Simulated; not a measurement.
A plane-wave DFT run (scalar-relativistic PAW potentials unless the input names others): input and command.

```yaml
crystal:
  lattice:
    - [0.0, 2.7544736754, 2.7544736754]
    - [2.7544736754, 0.0, 2.7544736754]
    - [2.7544736754, 2.7544736754, 0.0]
  atoms:
    - { symbol: Mg, position: [0.0, 0.0, 0.0] }
    - { symbol: Se, position: [0.5, 0.5, 0.5] }
basis:
  ecutwfc: 500
kpoints:
  mp_grid: { grid: [8, 8, 8] }
hamiltonian:
  xc: r2scan
scf:
  occupations: { method: gaussian, width: 0.02 }
  mixing: { algorithm: anderson, beta: 0.005, ndim: 1 }
  max_iter: 75
output:
  forces: true
  eigenvalues: true
  stress: true
```

```bash
dft run input.yaml --threads 1 --pin off --max-ram 2560MiB --backend cpu --events-out ev --progress --plain --runs-dir out
```

Abridged log:
```
Basis set: ecut = 500 eV, 1067 PW (Γ), exchange–correlation on 120×120×120 points (64 copies of the dense FFT grid, shifted against one another)
Bands: 17, of which v1, the nominal top of the filled ones, is band 13 counted from 1 (12 counted from 0)
Symmetry: 48 space group operations
k-points: 29 of 512
SCF iter   1: F=—  HF=-7407.415725 eV  |F-HF|=—  |Δ(HF+E_count)|=         —  Δρ=6.53e-3  dr2=1.29e-2  dr2_τ=6.85e-3  ethr=1.77e-3  ⟨swp⟩=6.1  Hψ=2467  notcnv=0
SCF iter   2: F=—  HF=-7407.457954 eV  |F-HF|=—  |Δ(HF+E_count)|=   4.22e-2  Δρ=6.62e-3  dr2=1.58e-2  dr2_τ=9.95e-5  ethr=4.96e-5  ⟨swp⟩=2.0  Hψ=958  notcnv=0
SCF iter   3: F=—  HF=-7407.458023 eV  |F-HF|=—  |Δ(HF+E_count)|=   6.89e-5  Δρ=6.60e-3  dr2=1.58e-2  dr2_τ=9.29e-5  ethr=4.96e-5  ⟨swp⟩=1.0  Hψ=493  notcnv=0
SCF iter   4: F=—  HF=-7407.457931 eV  |F-HF|=—  |Δ(HF+E_count)|=   9.15e-5  Δρ=6.56e-3  dr2=1.56e-2  dr2_τ=9.27e-5  ethr=4.96e-5  ⟨swp⟩=1.0  Hψ=493  notcnv=0
SCF iter   5: F=—  HF=-7407.457846 eV  |F-HF|=—  |Δ(HF+E_count)|=   8.54e-5  Δρ=6.52e-3  dr2=1.55e-2  dr2_τ=9.18e-5  ethr=4.96e-5  ⟨swp⟩=1.0  Hψ=493  notcnv=0
SCF iter   6: F=—  HF=-7407.457761 eV  |F-HF|=—  |Δ(HF+E_count)|=   8.47e-5  Δρ=6.49e-3  dr2=1.53e-2  dr2_τ=9.09e-5  ethr=4.96e-5  ⟨swp⟩=1.0  Hψ=493  notcnv=0
SCF iter   7: F=—  HF=-7407.457678 eV  |F-HF|=—  |Δ(HF+E_count)|=   8.28e-5  Δρ=6.45e-3  dr2=1.51e-2  dr2_τ=9.01e-5  ethr=4.96e-5  ⟨swp⟩=1.0  Hψ=493  notcnv=0
SCF iter   8: F=—  HF=-7407.457597 eV  |F-HF|=—  |Δ(HF+E_count)|=   8.16e-5  Δρ=6.41e-3  dr2=1.50e-2  dr2_τ=8.92e-5  ethr=4.96e-5  ⟨swp⟩=1.0  Hψ=493  notcnv=0
   ...
SCF iter  30: F=-7407.448414 eV  HF=-7407.456084 eV  |F-HF|=7.67e-3  |Δ(HF+E_count)|=   5.85e-5  Δρ=5.66e-3  dr2=1.18e-2  dr2_τ=7.29e-5  ethr=4.58e-5  ⟨swp⟩=1.0  Hψ=609  notcnv=0
SCF iter  31: F=-7407.448470 eV  HF=-7407.456026 eV  |F-HF|=7.56e-3  |Δ(HF+E_count)|=   5.78e-5  Δρ=5.63e-3  dr2=1.17e-2  dr2_τ=7.22e-5  ethr=4.53e-5  ⟨swp⟩=1.0  Hψ=609  notcnv=0
SCF iter  32: F=-7407.448541 eV  HF=-7407.455986 eV  |F-HF|=7.44e-3  |Δ(HF+E_count)|=   4.00e-5  Δρ=5.60e-3  dr2=1.15e-2  dr2_τ=7.15e-5  ethr=3.85e-6  ⟨swp⟩=1.0  Hψ=1102  notcnv=0
Mixer restart at iter 32: flushing history
iteration 32: the SCF's residuals had fallen too slowly under its mixing. It goes on by minimising its free energy, and can end on another state than longer mixing would; under `scf.algorithm: density_mixing` no SCF does so, but by `scf.convergence.dm_fallback`
SCF iter  33: F=—  HF=-7407.453591 eV  |F-HF|=—  |Δ(HF+E_count)|=   2.39e-3  Δρ=1.83e-3  dr2=1.24e-3  dr2_τ=7.40e-5  ethr=3.85e-6  ⟨swp⟩=2.9  Hψ=4281  notcnv=0
SCF iter  34: F=—  HF=-7407.452489 eV  |F-HF|=—  |Δ(HF+E_count)|=   1.10e-3  Δρ=3.54e-4  dr2=9.13e-5  dr2_τ=2.49e-6  ethr=3.85e-6  ⟨swp⟩=2.0  Hψ=2848  notcnv=0
SCF iter  35: F=—  HF=-7407.452418 eV  |F-HF|=—  |Δ(HF+E_count)|=   7.09e-5  Δρ=2.12e-5  dr2=1.16e-7  dr2_τ=2.20e-9  ethr=3.51e-7  ⟨swp⟩=2.0  Hψ=1637  notcnv=0
SCF iter  36: F=-7407.452418 eV  HF=-7407.452418 eV  |F-HF|=2.54e-10  |Δ(HF+E_count)|=   6.60e-8  Δρ=9.36e-7  dr2=3.32e-10  dr2_τ=6.02e-11  ethr=3.85e-10  ⟨swp⟩=2.9  Hψ=1598  notcnv=0
SCF iter  37: F=-7407.452418 eV  HF=-7407.452418 eV  |F-HF|=2.58e-10  |Δ(HF+E_count)|=  9.09e-13  Δρ=9.37e-7  dr2=3.33e-10  dr2_τ=6.04e-11  ethr=1.28e-12  ⟨swp⟩=1.1  Hψ=1584  notcnv=0
SCF 1 converged in 37 iterations: F = -7407.452418 eV  dr2 = 3.33e-10
SCF converged after 37 iterations
Free energy (F): -7407.452418 eV
Harris-Foulkes:  -7407.452418 eV  (|F-HF|=2.58e-10)
Internal energy: -7407.452418 eV  (E = F + TS)
E sigma→0 (E₀):  -7407.452418 eV
Fermi energy:    8.329574 eV
--- Forces (eV/Å), atoms counted from 1 ---
  atom   1  Mg     0.00000000     0.00000000     0.00000000
  atom   2  Se     0.00000000     0.00000000     0.00000000
--- Stress (GPa, compression-positive) ---
       -1.277860       0.000000       0.000000
        0.000000      -1.277860       0.000000
        0.000000       0.000000      -1.277860
  P = ⅓ Tr σ = -1.2779 GPa (-12.779 kbar)
```

One setting here is unusual or wrong in general: mixing far too weak (scf.mixing: not typed → {"algorithm": "anderson", "beta": 0.005, "ndim": 1}). For this cell it did little harm to the result: the run converged in 37 SCF iterations (reference: 6) with an energy at zero smearing within 0.01 meV/atom of the reference's, pressure -1.28 GPa, largest force 0.000 eV/Å, gap on the mesh 2.44 eV. A reference run from the same start on usual settings converged with pressure -1.28 GPa, largest force 0.000 eV/Å, gap on the mesh 2.44 eV.

It took 14 s on 1 thread of Arm Neoverse V2, on a shared host, peak memory 0.41 GiB.